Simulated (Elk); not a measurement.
Band structure of LiCrS$_{2}$

```
Li Cr S
1.0
     3.45600    0.00000    0.00000
    -1.72800    2.99298    0.00000
     0.00000    0.00000    6.02000
Li Cr S
1 1 2
Direct
  0.00000 0.00000 0.50000
  0.00000 0.00000 0.00000
  0.33333 0.66667 0.22470
  0.66667 0.33333 0.77530
```

Atom numbers follow the list: Li1, Cr2, S3, S4.

The conventional cell has a = 3.456 Å, b = 3.456 Å, c = 6.020 Å, α = 90.00°, β = 90.00°, γ = 120.00°. Li (atom 1) is surrounded by 6 S at 2.59 Å. Cr (atom 2) is surrounded by 6 S at 2.41 Å. S (atom 3) has 3 Cr at 2.41 Å and 3 Li at 2.59 Å as nearest neighbours.

The geometry is COD entry 4344371, unchecked; take it as a test cell.

Runs of this kind can end on a higher state of the open shell or of the magnetic order, so this needn't be the ground state of the method.

All numbers below come from Elk 11.2.3 with local patches, DFT, PBE, all-electron APW+lo, Dirac cores, scalar-relativistic bands.

The runs use a Γ-centred 10×10×5 k mesh, Fermi–Dirac smearing of 0.0272 eV, R·Kmax = 8 on the mean sphere radius, lmax = 10, spin-polarised from start moments Cr2 up, ending with a cell moment of 3.00 μB; Elk's stock basis has no local orbital for empty d or f shells, so empty levels can lie too high; no run of a second program bears this one out, and levels, gaps and moments can depend on Elk's basis and start.

Points in fractions of the reciprocal vectors of this cell: Γ (0, 0, 0), M (0.5, 0, 0), K (0.333, 0.333, 0), A (0, 0, 0.5), L (0.5, 0, 0.5), H (0.333, 0.333, 0.5). The path joins them by straight lines in the order Γ–M–K–Γ–A–L–H–A–L; legs that retrace an earlier one aren't tabulated. Energies are in eV from the top of the valence band.

Task: Is there a gap, and where are the band edges?

Result: 0.63 eV, indirect from the line H (0.333, 0.333, 0.5)–A (0, 0, 0.5) to L (0.5, 0, 0.5).

Task: List the levels between -8 and 6 eV at the symmetry points.

Result: 
Γ spin-up: -5.80, -3.37 (×2), -1.33 (×2), -1.05, -0.93, -0.41 (×2), 2.22 (×2), 5.09, 5.27
Γ spin-down: -5.46, -2.61 (×2), -0.95, -0.42 (×2), 1.38 (×2), 1.59, 3.31 (×2), 5.39, 5.59
M spin-up: -5.78, -4.60, -3.51, -3.39, -3.20, -2.21, -1.33, -0.75, -0.51, 1.91, 2.23, 5.07, 5.39
M spin-down: -5.40, -4.46, -3.31, -2.87, -2.54, -2.13, 0.90, 2.33, 2.55, 3.28, 3.47, 5.30
K spin-up: -4.99, -4.59 (×2), -3.37, -3.32 (×2), -1.06, -0.35 (×2), 1.12 (×2), 5.47
K spin-down: -4.64, -4.22 (×2), -3.24, -3.00 (×2), 1.85, 2.35 (×2), 2.58 (×2)
A spin-up: -4.83, -3.36 (×2), -2.80, -1.35 (×2), -0.55, -0.47 (×2), 2.35 (×2), 5.66
A spin-down: -4.31, -2.80, -2.59 (×2), -0.48 (×2), 1.37 (×2), 1.99, 3.42 (×2)
L spin-up: -6.00, -4.94, -3.59, -3.33, -2.08, -1.94, -1.63, -0.75, -0.54, 1.77, 2.20, 4.42, 5.31
L spin-down: -5.64, -4.81, -3.04, -2.73, -2.00, -1.86, 0.63, 2.26, 2.53, 3.08, 3.63, 4.88, 5.48
H spin-up: -4.92, -4.91 (×2), -3.52, -2.86 (×2), -1.07, -0.60 (×2), 1.87 (×2), 5.43 (×2)
H spin-down: -4.62 (×2), -4.56, -3.40, -2.41 (×2), 1.84, 2.18 (×2), 3.08 (×2), 5.91 (×2)

Task: What is the character of the state at the top of the valence band on the path?

Result: Cr d 60 %, S p 23 % inside the spheres, with 16 % between them (or in higher l).

Task: What is the character of the state at the bottom of the conduction band on the path?

Result: Cr d 59 %, S d 4 % inside the spheres, with 34 % between them (or in higher l).

Kohn–Sham gaps of semilocal functionals usually fall short of measured ones.

The Elk run behind this (4 atoms in its input) took 14 min of wall time on one thread (processor not recorded).
